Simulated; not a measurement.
A sound run on MnAu (Pm-3m), field of 200 T on the spins (DFT, PBE, PAW with the program's default frozen-core files, scalar-relativistic):

```yaml
crystal:
  lattice:
    - [3.20775807, 0.0, 0.0]
    - [0.0, 3.20775807, 0.0]
    - [0.0, 0.0, 3.20775807]
  atoms:
    - { symbol: Mn, position: [0.5, 0.5, 0.5], spin: 4.0 }
    - { symbol: Au, position: [0.0, 0.0, 0.0] }
magnetization:
  spin_polarized: true
  magnetic_field: 200
kpoints:
  mp_grid: { grid: [9, 9, 9] }
scf:
  occupations: { method: fermi_dirac, width: 0.03 }
  convergence: { dr2_threshold: 1.0e-10 }
  lower_state_search: "off"
hamiltonian:
  xc: pbe
  pseudopotentials: { kind: paw }
output:
  forces: true
  stress: true
  eigenvalues: true
```

It converged in 15 iterations. Site moments (μB): Mn1 3.97, Au2 0.11. Cell moment 4.18 μB. Pressure 1.44 GPa.

The input is then changed, output keys apart:

```diff
-    - { symbol: Mn, position: [0.5, 0.5, 0.5], spin: 4.0 }
-    - { symbol: Au, position: [0.0, 0.0, 0.0] }
+    - { symbol: Mn, position: [0.5, 0.5, 0.5], spin: 0.2 }
+    - { symbol: Au, position: [0.0, 0.0, 0.0], spin: 0.2 }
-  magnetic_field: 200
-  occupations: { method: fermi_dirac, width: 0.03 }
+  occupations: { method: methfessel_paxton, width: 0.01 }
-  xc: pbe
+  xc: pbesol
```

**Question.** How does the run end?

**Answer.** The calculation finished and met its thresholds. Free energy -16875.6295 eV against -17048.2062 eV (not comparable, since the functional, the files or the filling changed), cell moment 4.13 μB, pressure -5.57 GPa.
```
Engine: dft
Pseudopotentials: kind: paw
Pseudopotential: Mn, paw, valence charge 15, recommended cutoff 420 eV (normal), Mn.paw
Pseudopotential: Au, paw, valence charge 19, recommended cutoff 420 eV (normal), Au.paw
Functional definition: PBEsol
  exchange = pbesol_x
  correlation = pbesol_c
Crystal: 2 atoms, lattice volume = 33.007 Å³
Basis set: ecut = 420 eV, 619 PW (Γ), exchange–correlation on 48×48×48 points (8 copies of the dense FFT grid, shifted against one another)
Bands: 22, of which v1, the nominal top of the filled ones, is band 17 counted from 1 (16 counted from 0)
Symmetry: 48 space group operations
Space group: Pm-3m (ITA 221), of the structure as read, at distance tolerance 3.2e-5 Å
Magnetic group: BNS 221.92 (UNI 1594), of the structure as read, at distance tolerance 3.2e-5 Å
k-points: 35 of 729
Non-local potential: Mn, projectors of the file, l = 0: 3, l = 1: 2, l = 2: 3, l = 3: 1
Non-local potential: Au, projectors of the file, l = 0: 3, l = 1: 2, l = 2: 2, l = 3: 1
PAW form: soft (Blöchl's): semilocal exchange-correlation on the pseudo side does not see the compensation charge
PAW frozen core: Mn, regenerated for the run's functional, and the local potential with it (the file was generated under x = pbe(κ = 0.804, μ = 0.2195149727645171), c = pbe(β = 0.06672455060314922))
PAW frozen core: Au, regenerated for the run's functional, and the local potential with it (the file was generated under x = pbe(κ = 0.804, μ = 0.2195149727645171), c = pbe(β = 0.06672455060314922))
PAW one-centre angular grid: Mn, 590 points (default); XC on 64 Gauss nodes
[...]
  E_aug_tail   = 0.001419  (compensation charges beyond the density's cutoff)
  E_ewald      = -4757.807373
  E_core_change = 0.479129  (= ΣΔE_core)
  E_smearing   = -0.000051  (= −TS)
  E_closure    = -0.000000  (closes the sum)
  Σ components = -16875.629533   (vs F -16875.629533, Δ=0.00e0)
--- Forces (eV/Å), atoms counted from 1 ---
  atom   1  Mn     0.00000000    -0.00000000     0.00000000
  atom   2  Au    -0.00000000    -0.00000000     0.00000000
  max |Σ_I F_I| component: 8.84e-29 eV/Å
--- Stress (GPa, compression-positive) ---
       -5.570542       0.000000       0.000000
       -0.000000      -5.570542       0.000000
        0.000000       0.000000      -5.570542
  P = ⅓ Tr σ = -5.5705 GPa (-55.705 kbar)
--- Band table (eV; the first three rows and the last of 70) ---
  k-point 0 ↑: bands = ["-88.7600", "-63.8894", "-40.1250", "-40.1250", "-40.1250", "-32.7424", "-32.7424", "-32.7424", "7.9479", "10.9888", "10.9888", "12.9379", "12.9379", "12.9379", "14.8869", "14.8869", "15.7688", "15.7688", "15.7688", "23.3735", "23.3735", "23.3735"]
  k-point 1 ↑: bands = ["-88.7599", "-63.8892", "-40.1286", "-40.1247", "-40.1247", "-32.7455", "-32.7424", "-32.7424", "8.1620", "11.0648", "11.1044", "12.9087", "12.9087", "12.9913", "14.7938", "14.9229", "15.5914", "15.5914", "15.7031", "22.0727", "23.8251", "23.8251"]
  k-point 2 ↑: bands = ["-88.7597", "-63.8887", "-40.1377", "-40.1239", "-40.1239", "-32.7532", "-32.7422", "-32.7422", "8.7704", "11.2769", "11.4161", "12.8353", "12.8353", "13.1395", "14.5375", "15.0123", "15.1961", "15.1961", "15.5237", "19.7777", "25.0335", "25.0335"]
  k-point 34 ↓: bands = ["-88.6731", "-59.6821", "-40.0508", "-40.0507", "-40.0507", "-28.6359", "-28.6359", "-28.6357", "11.6087", "11.6729", "11.6729", "14.1580", "14.1580", "15.6488", "16.2506", "16.2506", "19.3963", "19.3963", "20.6708", "22.8467", "23.7076", "23.7077"]
```

Cost: of two timed runs behind this (inputs of 2 atoms), the shorter took 4.2 s of wall time and the longer 6.7 s, on one thread of Arm Neoverse V2. Launch command: `dft run input.yaml --threads 1 --pin off --max-ram 3072MiB --backend cpu --events-out ev --progress --plain --runs-dir out`. The hosts were shared, so the times are rough. The program was a development build.
